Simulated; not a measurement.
Crystal: SnAs.

```
CELL_PARAMETERS angstrom
0.00000 2.84050 2.84050
2.84050 0.00000 2.84050
2.84050 2.84050 0.00000
ATOMIC_POSITIONS crystal
Sn 0.00000 0.00000 0.00000
As 0.50000 0.50000 0.50000
```

| Item | Value |
| --- | --- |
| Program | unnamed code |
| Task | single point |
| Functional | PBE |
| Potentials or basis | built-in PAW |
| Cutoff | 420 eV (not typed: the program's choice for these potentials) |
| k mesh | 8 × 8 × 8 |
| Occupations | fermi-dirac, width 0.05 eV |
| Spin | no spin polarisation |

On this cell: pressure 4.9 GPa; largest force zero by symmetry; band gap on the k mesh none (metal or under the smearing width).

The same run follows on a disturbed copy (atoms moved at random, drawn with an rms of 0.05 Å):

```
CELL_PARAMETERS angstrom
0.00000 2.84050 2.84050
2.84050 0.00000 2.84050
2.84050 2.84050 0.00000
ATOMIC_POSITIONS crystal
Sn 0.01115 0.00113 0.99703
As 0.50723 0.49538 0.49176
```

**Question.** What changes?

**Answer.** The energy (extrapolated to zero smearing) moves by +1.2 meV/atom; pressure 4.9 GPa; largest force 0.094 eV/Å; band gap on the k mesh none (metal or under the smearing width).

Forces on the atoms (eV/Å):
```
Sn  -0.060 -0.050 -0.053
As   0.060  0.050  0.053
```

Timing: of two timed runs behind this (PBE single point; inputs of 2 atoms), the shorter took 1.1 s of wall time and the longer 14 s, on one thread of Intel Xeon at 2.3 GHz. Launch command: `dft run input.yaml --threads 1 --pin off --max-ram 3584MiB --backend cpu --events-out ev --progress --plain --runs-dir out`. The hosts were shared, and the program was a development build.
